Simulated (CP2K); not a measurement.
Crystal: CSO.

```
CELL_PARAMETERS angstrom
4.46375 0.00000 0.00000
-1.43324 4.22740 0.00000
-0.54242 -0.75665 4.14162
ATOMIC_POSITIONS crystal
S 0.31168 0.31168 0.99850
O 0.78374 0.78374 0.43643
C 0.58039 0.58039 0.24835
```

The cell comes from a database or a generator and needn't be the stable form of this composition.

Program: CP2K 2026.2. Alike in all runs: task atomic charges; level PBEsol; no spin polarisation; cell as given; k mesh 7 × 7 × 7; smearing fermi-dirac 0.05 eV.

Problem. Order these runs on this cell by their pressure, lowest first.
A. potentials or basis GTH_POTENTIALS S GTH-PBE-q6, O GTH-PBE-q6, C GTH-PBE-q4; SZV-MOLOPT-SR-GTH basis; ADDED_MOS [4]
B. potentials or basis GTH_POTENTIALS S GTH-PBE-q6, O GTH-PBE-q6, C GTH-PBE-q4; TZVP-MOLOPT-GTH basis; ADDED_MOS [12]
C. potentials or basis POTENTIAL_UZH S GTH-PBE-q6, O GTH-PBE-q6, C GTH-PBE-q4; ccGRB-D basis; ADDED_MOS [12]

Solution. B (0.1 GPa), C (4.1 GPa), A (10.9 GPa).

Caveats: the potentials were made for another functional, which shifts forces and pressure; the basis of atomic orbitals isn't converged, which shifts pressures, moduli and gaps; a minimal basis gives rough bond lengths, pressures and levels (some runs).

Timing: 3 timed runs behind this (inputs of 3 atoms) took 9.7 to 67 s of wall time each, on one thread of Arm Neoverse V1. Launch command: `OMP_NUM_THREADS=1 cp2k.psmp -i cso_charges.inp -o cso_charges.out`. The hosts were shared with other jobs.
